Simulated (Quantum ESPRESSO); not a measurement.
A run of Quantum ESPRESSO 7.5 is set up as follows.

The input pw.in:

```
&CONTROL
  calculation = 'scf'
  prefix = 'pwscf'
  outdir = './tmp'
  pseudo_dir = './pseudo'
  tprnfor = .true.
  tstress = .true.
  disk_io = 'low'
/
&SYSTEM
  ibrav = 0
  nat = 2
  ntyp = 2
  ecutwfc = 45
  ecutrho = 360
  nbnd = 14
  occupations = 'smearing'
  smearing = 'fd'
  degauss = 0.00367493
/
&ELECTRONS
  conv_thr = 4d-10
  electron_maxstep = 120
  mixing_beta = 0.5
/
ATOMIC_SPECIES
Te   127.6000 te_pbesol_v1.uspp.F.UPF
Mg    24.3050 mg_pbesol_v1.4.uspp.F.UPF
CELL_PARAMETERS angstrom
   0.0000000000    2.9723952200    2.9723952200
   2.9723952200    0.0000000000    2.9723952200
   2.9723952200    2.9723952200    0.0000000000
ATOMIC_POSITIONS crystal
Te     0.5000000000    0.5000000000    0.5000000000
Mg     0.0000000000    0.0000000000    0.0000000000
K_POINTS automatic
8 8 8 0 0 0
```

The input bands.in:

```
&CONTROL
  calculation = 'bands'
  prefix = 'pwscf'
  outdir = './tmp'
  pseudo_dir = './pseudo'
  disk_io = 'low'
  verbosity = 'high'
/
&SYSTEM
  ibrav = 0
  nat = 2
  ntyp = 2
  ecutwfc = 45
  ecutrho = 360
  nbnd = 14
  occupations = 'smearing'
  smearing = 'fd'
  degauss = 0.00367493
/
&ELECTRONS
  conv_thr = 1d-08
  electron_maxstep = 120
  mixing_beta = 0.5
  diago_full_acc = .true.
  startingwfc = 'random'
/
ATOMIC_SPECIES
Te   127.6000 te_pbesol_v1.uspp.F.UPF
Mg    24.3050 mg_pbesol_v1.4.uspp.F.UPF
CELL_PARAMETERS angstrom
   0.0000000000    2.9723952200    2.9723952200
   2.9723952200    0.0000000000    2.9723952200
   2.9723952200    2.9723952200    0.0000000000
ATOMIC_POSITIONS crystal
Te     0.5000000000    0.5000000000    0.5000000000
Mg     0.0000000000    0.0000000000    0.0000000000
K_POINTS crystal
60
 0.0000000000  0.0000000000  0.0000000000 1
 0.0625000000  0.0000000000  0.0625000000 1
 0.1250000000  0.0000000000  0.1250000000 1
 0.1875000000  0.0000000000  0.1875000000 1
 0.2500000000  0.0000000000  0.2500000000 1
 0.3125000000  0.0000000000  0.3125000000 1
 0.3750000000  0.0000000000  0.3750000000 1
 0.4375000000  0.0000000000  0.4375000000 1
 0.5000000000  0.0000000000  0.5000000000 1
 0.5000000000  0.0625000000  0.5625000000 1
 0.5000000000  0.1250000000  0.6250000000 1
 0.5000000000  0.1875000000  0.6875000000 1
 0.5000000000  0.2500000000  0.7500000000 1
 0.4375000000  0.3125000000  0.7500000000 1
 0.3750000000  0.3750000000  0.7500000000 1
 0.3375000000  0.3375000000  0.6750000000 1
 0.3000000000  0.3000000000  0.6000000000 1
 0.2625000000  0.2625000000  0.5250000000 1
 0.2250000000  0.2250000000  0.4500000000 1
 0.1875000000  0.1875000000  0.3750000000 1
 0.1500000000  0.1500000000  0.3000000000 1
 0.1125000000  0.1125000000  0.2250000000 1
 0.0750000000  0.0750000000  0.1500000000 1
 0.0375000000  0.0375000000  0.0750000000 1
 0.0000000000  0.0000000000  0.0000000000 1
 0.0625000000  0.0625000000  0.0625000000 1
 0.1250000000  0.1250000000  0.1250000000 1
 0.1875000000  0.1875000000  0.1875000000 1
 0.2500000000  0.2500000000  0.2500000000 1
 0.3125000000  0.3125000000  0.3125000000 1
 0.3750000000  0.3750000000  0.3750000000 1
 0.4375000000  0.4375000000  0.4375000000 1
 0.5000000000  0.5000000000  0.5000000000 1
 0.5250000000  0.4500000000  0.5250000000 1
 0.5500000000  0.4000000000  0.5500000000 1
 0.5750000000  0.3500000000  0.5750000000 1
 0.6000000000  0.3000000000  0.6000000000 1
 0.6250000000  0.2500000000  0.6250000000 1
 0.5833333333  0.2500000000  0.6666666667 1
 0.5416666667  0.2500000000  0.7083333333 1
 0.5000000000  0.2500000000  0.7500000000 1
 0.5000000000  0.2857142857  0.7142857143 1
 0.5000000000  0.3214285714  0.6785714286 1
 0.5000000000  0.3571428571  0.6428571429 1
 0.5000000000  0.3928571429  0.6071428571 1
 0.5000000000  0.4285714286  0.5714285714 1
 0.5000000000  0.4642857143  0.5357142857 1
 0.5000000000  0.5000000000  0.5000000000 1
 0.4821428571  0.4821428571  0.5357142857 1
 0.4642857143  0.4642857143  0.5714285714 1
 0.4464285714  0.4464285714  0.6071428571 1
 0.4285714286  0.4285714286  0.6428571429 1
 0.4107142857  0.4107142857  0.6785714286 1
 0.3928571429  0.3928571429  0.7142857143 1
 0.3750000000  0.3750000000  0.7500000000 1
 0.6250000000  0.2500000000  0.6250000000 1
 0.5937500000  0.1875000000  0.5937500000 1
 0.5625000000  0.1250000000  0.5625000000 1
 0.5312500000  0.0625000000  0.5312500000 1
 0.5000000000  0.0000000000  0.5000000000 1
```

Potentials or basis: GBRV 1.5 PBEsol.

The run is started by

```sh
$ OMP_NUM_THREADS=1 mpirun -n 2 pw.x -nk 2 -in pw.in > pw.out
$ OMP_NUM_THREADS=1 mpirun -n 2 pw.x -nk 2 -in bands.in > bands.out
```

Problem. Estimate the pressure.

Solution. -1.0 GPa.

Problem. Estimate the band gap on the k mesh.

Solution. 0.37 eV, indirect (least direct gap 2.11 eV).

Problem. Estimate the band gap along the path.

Solution. 0.37 eV, indirect (least direct gap 2.11 eV).

Levels at the corners of the path, in eV from the valence-band top:
```csv
point,band 4,band 5,band 6,band 7,band 8,band 9,band 10,band 11,band 12,band 13
Γ,-42.71,-11.47,0.00,0.00,0.00,2.11,5.89,5.89,5.89,8.18
X,-42.72,-10.00,-4.13,-1.83,-1.83,0.37,2.93,10.21,10.21,10.62
W,-42.72,-9.96,-3.27,-3.27,-2.77,3.22,5.26,6.34,6.34,11.06
K,-42.72,-10.00,-3.68,-3.42,-1.46,1.66,5.12,7.10,8.59,8.78
Γ,-42.71,-11.47,0.00,0.00,0.00,2.11,5.89,5.89,5.89,8.18
L,-42.72,-10.33,-4.88,-0.52,-0.52,3.04,4.35,4.35,6.25,10.32
U,-42.72,-10.00,-3.68,-3.42,-1.46,1.66,5.12,7.10,8.59,8.78
W,-42.72,-9.96,-3.27,-3.27,-2.77,3.22,5.26,6.34,6.34,11.06
L,-42.72,-10.33,-4.88,-0.52,-0.52,3.04,4.35,4.35,6.25,10.32
K,-42.72,-10.00,-3.68,-3.42,-1.46,1.66,5.12,7.10,8.59,8.78
U,-42.72,-10.00,-3.68,-3.42,-1.46,1.66,5.12,7.10,8.59,8.78
X,-42.72,-10.00,-4.13,-1.83,-1.83,0.37,2.93,10.21,10.21,10.62
```

Caveat: spin-orbit coupling is left out, which moves the levels of the heavy elements.

The PBEsol band structure behind this (2 atoms in its input) took 26 s (wall time) on 2 MPI ranks of Intel Xeon Platinum 8488C (Sapphire Rapids). The host was shared with other jobs.
